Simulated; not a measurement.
InSb: do energies and stresses tell the same story?

Level of theory: DFT PBE, scalar-relativistic, plane waves, PAW.

Plane waves to 420 eV, a k mesh through Γ of 10×10×6 on the computed 4-atom cell and Gaussian smearing (0.10 eV); no spin polarisation.

Relaxed cell: P6_3mc, a = 4.680 Å, b = 4.680 Å, c = 7.701 Å, α = 90.00°, β = 90.00°, γ = 120.00°, 4 atoms in the primitive cell. This wurtzite form isn't the usual stable structure of the compound.

Energies at zero smearing and pressures from the stress tensor, at volumes with shape and atoms relaxed:
| V (Å³/atom) | E − E(first) (meV/atom) | P (GPa) |
| --- | --- | --- |
| 34.324 | 0.00 | 2.62 |
| 35.419 | -12.90 | 1.19 |
| 36.515 | -16.84 | -0.01 |
| 37.610 | -13.26 | -1.01 |
| 38.705 | -3.38 | -1.85 |

Q: Check P = −dE/dV between neighbouring volumes, and get the bulk modulus from the pressures alone.

A: With 1 eV/Å³ = 160.2 GPa:
```
middle V (Å³/atom)  −ΔE/ΔV (GPa) mean P (GPa)
            34.871         1.887         1.909
            35.967         0.576         0.594
            37.062        -0.524        -0.509
            38.158        -1.445        -1.432
```

The two differ by 0.02 GPa at most. The mean of two end pressures misses the average over a step by about ΔV² P″/12, up to 0.02 GPa here; with that taken off 0.00 GPa remains. Around V = 36.515 Å³/atom, the two neighbours give B = −V ΔP/ΔV = 36.515 × 2.21 / 2.191 = 36.8 GPa, against B0 = 36.6 GPa from the Birch–Murnaghan fit of the energies.

Wall-clock times with 4 atoms in the input, where recorded: PBE fixed-volume relaxation (4 runs), 71 s to 2.4 min each; PBE cell relaxation, 2.7 min; PBE single point, 3.1 min. They ran on one thread of Intel Xeon Platinum 8488C (Sapphire Rapids). Each time covers all that its run computed. The hosts were shared, so the times are rough. The program was a development build.
